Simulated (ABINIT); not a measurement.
Crystal: SnSb (Stistaite).

```
Sb Sn
1.0
     2.15341    1.24327    3.57375
    -2.15341    1.24327    3.57375
     0.00000   -2.48655    3.57375
Sb Sn
1 1
Direct
  0.50000 0.50000 0.50000
  0.00000 0.00000 0.00000
```

Base run:

- Program: ABINIT 10.8.3 (patched build)
- Functional: BP86
- Potentials or basis: JTH PAW PBE v2.0
- Cutoff: 599 eV
- k mesh: 8 × 8 × 8
- Occupations: fermi-dirac, width 0.05 eV
- Spin: no spin polarisation

Its results: band gap on the k mesh none (metal or under the smearing width); pressure 2.5 GPa.

Problem. After a change of settings the same cell gave: band gap on the k mesh none (metal or under the smearing width); pressure 3.3 GPa. Which change was it?
A. functional from BP86 to PBE
B. functional from BP86 to PBEsol; k mesh from 8 × 8 × 8 to 5 × 5 × 5
C. functional from BP86 to HCTH407
D. functional from BP86 to PBE; k mesh from 8 × 8 × 8 to 5 × 5 × 5

Solution. C.

Caveats: the PAW data sets were made with another functional, which shifts forces and pressure a little; spin-orbit coupling is left out, which moves the levels of the heavy elements.

Cost: 12 timed runs behind this (inputs of 2 atoms) took 5.7 to 66 s of wall time each (median 41 s), on one thread of AMD EPYC 9R45 (Zen 5). Among them: PBE single point (2 runs), 5.7 to 12 s each; HCTH407 band structure, 56 s. Launch command: `abinit run.abi > log 2>&1`. Each time covers all that its run computed. The hosts were shared with other jobs.
